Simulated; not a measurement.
These are results of DFT PBE, scalar-relativistic, plane waves, PAW, not measurements. Settings: cutoff 420 eV, Γ-centred meshes spaced at most about 0.3 Å⁻¹, and about 0.25 Å⁻¹ or finer for metals (2π included), Gaussian smearing. Spin is collinear in cells that carry moments; the others ran without spin or lost their moments.

All energies are static (0 K, no zero-point motion).

Two forms of VF2 were relaxed alike.

1. (no moments)

```cif
data_structure
_symmetry_space_group_name_H-M 'P-3m1'
_symmetry_Int_Tables_number 164
_cell_length_a 2.6777
_cell_length_b 2.6777
_cell_length_c 6.0479
_cell_angle_alpha 90.000
_cell_angle_beta 90.000
_cell_angle_gamma 120.000
_cell_volume 37.55
loop_
_atom_site_label
_atom_site_type_symbol
_atom_site_symmetry_multiplicity
_atom_site_Wyckoff_symbol
_atom_site_fract_x
_atom_site_fract_y
_atom_site_fract_z
_atom_site_occupancy
V1 V 1 a 0.00000 0.00000 0.00000 1
F1 F 2 d 0.33333 0.66667 0.22486 1
```

2. (parallel moments up to 2.2 μB)

```cif
data_structure
_symmetry_space_group_name_H-M 'Fd-3m:1'
_symmetry_Int_Tables_number 227
_cell_length_a 9.2015
_cell_length_b 9.2015
_cell_length_c 9.2015
_cell_angle_alpha 90.000
_cell_angle_beta 90.000
_cell_angle_gamma 90.000
_cell_volume 779.06
loop_
_atom_site_label
_atom_site_type_symbol
_atom_site_symmetry_multiplicity
_atom_site_Wyckoff_symbol
_atom_site_fract_x
_atom_site_fract_y
_atom_site_fract_z
_atom_site_occupancy
V1 V 8 b 0.00000 0.00000 0.50000 1
F1 F 16 d 0.12500 0.87500 0.37500 1
```

Question: Which is lower in energy, and by how much?

Answer: Cell 1 is lower, by 173 meV/atom. Cell 1 has space group P-3m1 (No. 164), 12.5 Å³/atom and no gap on its mesh; cell 2 has the beta-cristobalite type, space group Fd-3m (No. 227), 32.5 Å³/atom and no gap. Counting F atoms around V (those within 1.25 times the shortest such distance or 1.15 times the sum of covalent radii), cell 1 has V 6 and cell 2 has V 4. Their magnetic states differ too. In cell 1, V has 6 F at 2.06 Å and 6 V at 2.68 Å; F has 3 V at 2.06 Å. In cell 2, around V lie 4 F at 1.99 Å; around F lie 2 V at 1.99 Å. Both come from invented guesses. The lowest form computed isn't among them: it has the rutile type, space group P4_2/mnm (No. 136), 12.7 Å³/atom, is reached from a cell as deposited in COD and lies 238 meV/atom below the best shown.

Weakly bound directions are ill-defined at this level, which has no dispersion term (P-3m1), and this can change margins and order among such cells. In such compounds of V a zero gap at this level may well be an artefact, since no Hubbard U is applied. The magnetic state reached may not be the lowest. Cells relaxed within their symmetry can be saddle points. Some types were kept out of the candidates beforehand, so the set may lack a known form.
